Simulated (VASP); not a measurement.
# EuS (Fm-3m) in VASP: further runs, part 2 of 2

VASP 6.6.1. Earlier steps stand in the parts before.

### 3 Single point, PBE, collinear spin, typed start

This run uses another cell than the first one: it holds 4 atoms, not 2.

Input file INCAR:

```
ALGO = Normal
EDIFF = 1E-6
ENCUT = 520
GGA = PE
ISIF = 2
ISMEAR = 0
ISPIN = 2
LASPH = T
LCHARG = F
LMAXMIX = 6
LORBIT = 11
LREAL = F
LWAVE = F
MAGMOM = 7 7 0 0
NBANDS = 35
NELM = 150
PREC = Accurate
SIGMA = 0.02
```

Input file KPOINTS:

```
k-points
0
Gamma
  6 6 6
```

Input file POSCAR:

```
EuS
1.0
    2.9785000000      2.9785000000      5.9570000000
    5.9570000000      2.9785000000      2.9785000000
    2.9785000000      5.9570000000      2.9785000000
Eu S
2 2
Direct
    0.0000000000      0.0000000000      0.0000000000
    0.5000000000      0.5000000000      0.5000000000
    0.2500000000      0.2500000000      0.2500000000
    0.7500000000      0.7500000000      0.7500000000
```

Potentials or basis: VASP PAW PBE potentials, release 64 (Eu, S).

The run is started by

```bash
cat potpaw_PBE.64/Eu/POTCAR potpaw_PBE.64/S/POTCAR > POTCAR
mpirun -np 1 vasp_std > vasp.out
```

OUTCAR:

```text
EDIFF = 1E-6
   ENCUT = 520
   GGA = PE
   ISIF = 2
   ISMEAR = 0
   ISPIN = 2
   LASPH = T
   LORBIT = 11
   LREAL = F
   NELM = 150
   PREC = Accurate

 ion  position               nearest neighbor table
   1  0.000  0.000  0.000-   4 2.98   4 2.98   4 2.98   3 2.98   3 2.98   3 2.98
   2  0.500  0.500  0.500-   3 2.98   3 2.98   3 2.98   4 2.98   4 2.98   4 2.98
   3  0.250  0.250  0.250-   1 2.98   1 2.98   1 2.98   2 2.98   2 2.98   2 2.98
   4  0.750  0.750  0.750-   2 2.98   2 2.98   2 2.98   1 2.98   1 2.98   1 2.98

  LATTYP: Found a trigonal (rhomboedric) cell.
 ALAT       =     7.2958051989
 COS(alpha) =     0.8333333333

  Lattice vectors:

 A1 = (   2.9785000000,   2.9785000000,   5.9570000000)
 A2 = (   5.9570000000,   2.9785000000,   2.9785000000)
 A3 = (   2.9785000000,   5.9570000000,   2.9785000000)

Analysis of symmetry for initial positions (statically):
=====================================================================
 Subroutine PRICEL returns following result:

  LATTYP: Found a face centered cubic cell.
 ALAT       =     5.9570000000
[... 12 lines left out ...]
 Subroutine GETGRP returns: Found 12 space group operations
 (whereof 12 operations were pure point group operations)
 out of a pool of 12 trial point group operations.

The static configuration has the point symmetry D_3d.

Analysis of symmetry for dynamics (positions and initial velocities):
=====================================================================
 Subroutine PRICEL returns following result:

  LATTYP: Found a face centered cubic cell.
 ALAT       =     5.9570000000
[... 12 lines left out ...]
 Subroutine GETGRP returns: Found 12 space group operations
 (whereof 12 operations were pure point group operations)
 out of a pool of 12 trial point group operations.

The dynamic configuration has the point symmetry D_3d.

Analysis of structural, dynamic, and magnetic symmetry:
=====================================================================
 Subroutine PRICEL returns following result:

  LATTYP: Found a face centered cubic cell.
 ALAT       =     5.9570000000
[... 12 lines left out ...]
 Subroutine GETGRP returns: Found 12 space group operations
 (whereof 12 operations were pure point group operations)
 out of a pool of 12 trial point group operations.

The overall configuration has the point symmetry D_3d.

 Subroutine INISYM returns: Found 12 space group operations
 (whereof 12 operations are pure point group operations),
 and found     2 'primitive' translations

----------------------------------------------------------------------------------------

                                     Primitive cell

  volume of cell :      52.8473

  direct lattice vectors                    reciprocal lattice vectors
    -2.978500000  2.978500000  0.000000000    -0.167869733  0.167869733  0.167869733
     0.000000000  2.978500000 -2.978500000     0.167869733  0.167869733 -0.167869733
    -2.978500000  0.000000000 -2.978500000    -0.167869733 -0.167869733 -0.167869733

  length of vectors
     4.212235096  4.212235096  4.212235096     0.290758907  0.290758907  0.290758907

  position of ions in fractional coordinates (direct lattice)
[... 78 lines left out ...]
   NELM   =    150;   NELMIN=  2; NELMDL= -5     # of ELM steps
   EDIFF  = 0.1E-05   stopping-criterion for ELM
   LREAL  =      F    real-space projection
   EDIFFG = 0.1E-04   stopping-criterion for IOM
   NSW    =      0    number of steps for IOM
   IBRION =     -1    ionic relax: 0-MD 1-quasi-New 2-CG
   NFREE  =      0    steps in history (QN), initial steepest desc. (CG)
   ISIF   =      2    stress and relaxation
   ISYM   =      2    0-nonsym 1-usesym 2-fastsym
   POTIM  = 0.5000    time-step for ionic-motion
   TEBEG  =    0.0;   TEEND  =   0.0 temperature during run
   PSTRESS=    0.0 pullay stress
   NELECT =      46.0000    total number of electrons
   NUPDOWN=      -1.0000    fix difference up-down
   EMIN   =  10.00;   EMAX   =-10.00  energy-range for DOS
   EFERMI =   0.00;   METHOD = LEGACY
   ISMEAR =     0;   SIGMA  =   0.02  broadening in eV -4-tet -1-fermi 0-gaus
   EFERMI_NEDOS =   21; number of points for ismear=-14 and -15
   IALGO  =     38    algorithm
   IMIX   =      4    mixing-type and parameters
     AMIX     =   0.40;   BMIX     =  1.00
     AMIX_MAG =   1.60;   BMIX_MAG =  1.00
  volume/ion in A,a.u.               =      26.42       178.32
  Fermi-wavevector in a.u.,A,eV,Ry     =   1.240633  2.344456 20.941667  1.539169
  Thomas-Fermi vector in A             =   2.375065
   LORBIT       =     11    0 simple, 1 ext, 2 COOP (PROOUT), +10 PAW based schemes
   GGA     = PE    functional components
   LHFCALC =     F    Hartree Fock is set to
   AEXX    =    0.0000 exact exchange contribution
   IVDW    =     0    specifies the selected vdW correction
   LEPSILON=     F    determine dielectric tensor
   LRPA    =     F    only Hartree local field effects (RPA)
 spin polarized calculation
 Gauss-broadening in eV      SIGMA  =   0.02
  energy-cutoff  :      520.00
  volume of cell :      105.69
 maximum number of plane-waves:      2855
   NGX = 27   NGY = 27   NGZ = 27

 number of electron      46.0000003 magnetization      13.9717442

 Free energy of the ion-electron system (eV)
  ---------------------------------------------------
  ext. energy  EPLUGINS =         0.00000000
  ---------------------------------------------------
  free energy    TOTEN  =       -39.79487228 eV

  energy without entropy =      -39.79450141  energy(sigma->0) =      -39.79468685

 E-fermi :   4.2522     XC(G=0):  -9.6355

 val. band max:        4.2461718614   @ k =   0.3333   0.1667   0.1667
 cond. band min:       4.2597562250   @ k =   0.1667   0.1667   0.1667
 fundamental gap:      0.0135843637
 Fermi energy:         4.2522346712

 spin component 1

 k-point     1 :       0.0000    0.0000    0.0000
  band No.  band energies     occupation
      1     -37.2103      1.00000
      2     -37.1973      1.00000
      3     -16.2535      1.00000
      4     -15.9492      1.00000
      5     -15.9492      1.00000
      6     -15.9244      1.00000
[... 901 lines left out ...]
     34       8.0084      0.00000
     35       8.1306      0.00000

 [... further k-points ...]

 spin component 2

 k-point     1 :       0.0000    0.0000    0.0000
  band No.  band energies     occupation
      1     -34.1250      1.00000
      2     -34.1070      1.00000
      3     -14.1709      1.00000
      4     -13.6940      1.00000
      5     -13.6940      1.00000
      6     -13.6649      1.00000
[... 901 lines left out ...]
     34       9.1468      0.00000
     35       9.2447      0.00000

 [... further k-points ...]

------------------------ aborting loop because EDIFF is reached ----------------------------------------

  FORCE on cell =-STRESS in cart. coord.  units (eV):
  Direction    XX          YY          ZZ          XY          YZ          ZX
  --------------------------------------------------------------------------------------
  -------------------------------------------------------------------------------------
  Total       -1.8636640     -1.8636640     -1.8636640     -0.0068880     -0.0068880     -0.0068880
  in kB      -28.2504519    -28.2504519    -28.2504519     -0.1044118     -0.1044118     -0.1044118
  external PRESSURE =     -28.2504519 kB  Pullay stress =       0.0000000 kB

 VOLUME and BASIS-vectors are now :
 -----------------------------------------------------------------------------
  energy-cutoff  :      520.00
  volume of cell :      105.69
      direct lattice vectors                 reciprocal lattice vectors
     2.978500000  2.978500000  5.957000000    -0.083934867 -0.083934867  0.251804600
     5.957000000  2.978500000  2.978500000     0.251804600 -0.083934867 -0.083934867
     2.978500000  5.957000000  2.978500000    -0.083934867  0.251804600 -0.083934867

 POSITION                                       TOTAL-FORCE (eV/Angst)
 -----------------------------------------------------------------------------------
      0.00000      0.00000      0.00000         0.000000      0.000000      0.000000
      5.95700      5.95700      5.95700         0.000000      0.000000      0.000000
      2.97850      2.97850      2.97850        -0.000000     -0.000000     -0.000000
      8.93550      8.93550      8.93550         0.000000     -0.000000     -0.000000
 -----------------------------------------------------------------------------------
    total drift:                               -0.000000      0.000000      0.000000

  FREE ENERGIE OF THE ION-ELECTRON SYSTEM (eV)
  ---------------------------------------------------
  free  energy   TOTEN  =       -39.7948722823 eV

  energy  without entropy=      -39.7945014108  energy(sigma->0) =      -39.79468685

 total charge

# of ion       s       p       d       f       tot
--------------------------------------------------
    1        2.027   5.757   0.305   6.657  14.746
    2        2.027   5.757   0.305   6.657  14.746
    3        1.316   2.430   0.000   0.000   3.746
    4        1.316   2.430   0.000   0.000   3.746
--------------------------------------------------
tot          6.686  16.375   0.610  13.314  36.985

 magnetization (x)

# of ion       s       p       d       f       tot
--------------------------------------------------
    1       -0.015  -0.114   0.093   6.627   6.591
    2       -0.015  -0.114   0.093   6.627   6.591
    3       -0.007  -0.067   0.000   0.000  -0.073
    4       -0.007  -0.067   0.000   0.000  -0.073
--------------------------------------------------
tot         -0.043  -0.361   0.186  13.253  13.035
```

stdout:

```text
POSCAR found type information on POSCAR EuS
 POSCAR found :  2 types and       4 ions
 scaLAPACK will be used
 LDA part: xc-table for (Slater+PW92), standard interpolation
 POSCAR, INCAR and KPOINTS ok, starting setup
 FFT: planning ... GRIDC
 FFT: planning ... GRID_SOFT
 FFT: planning ... GRID
 WAVECAR not read
 entering main loop
```

Run time: 15 min. Hardware: 1 thread of Intel Xeon 6975P-C (Granite Rapids), shared host; peak memory 0.59 GiB.

What came out:

| Item | Value |
| --- | --- |
| Free energy | -39.7949 eV |
| Pressure | -2.8 GPa |
| Band gap on the k mesh | none (metal or under the smearing width) |
| Net moment | 13.97 μB per cell |
| Site moments | Eu +6.59; S -0.07 μB |
| Valence electrons inside the program's atomic spheres | Eu 14.75; S 3.75 |

Caveat: spin-orbit coupling is left out, which moves the levels of the heavy elements; without U or exact exchange the f levels are misplaced, which can close gaps and shift moments and volumes.

### 4 Comparison with measurements

Step 2. Against the measured gap of EuS, 1.72 eV (optical; 300 K; powder; “Crystal-field mediated electronic transitions of EuS up to 35 GPa”, 2022, pmc:8786971), the calculated 0.00 eV is off by -1.72 eV. So large a miss can be the level of theory's own, or it may mean another phase, state or a wrong row. Spin-orbit coupling on Eu is left out. The value is that of PBE on a finite k mesh, which can miss the band edges, without temperature or zero-point motion. Semilocal functionals fall short of measured gaps as a rule. The run's magnetic order (collinear spin, typed start) needn't be the measured crystal's.

Step 3. A measured gap of EuS is 1.72 eV (optical; 300 K; powder; “Crystal-field mediated electronic transitions of EuS up to 35 GPa”, 2022, pmc:8786971); the calculated 0.00 eV misses it by -1.72 eV. So large a miss can be the level of theory's own, or it may mean another phase, state or a wrong row. Spin-orbit coupling on Eu is left out. The value is that of PBE on a finite k mesh, which can miss the band edges, without temperature or zero-point motion. Semilocal functionals fall short of measured gaps as a rule. The run's magnetic order (collinear spin, typed start) needn't be the measured crystal's.
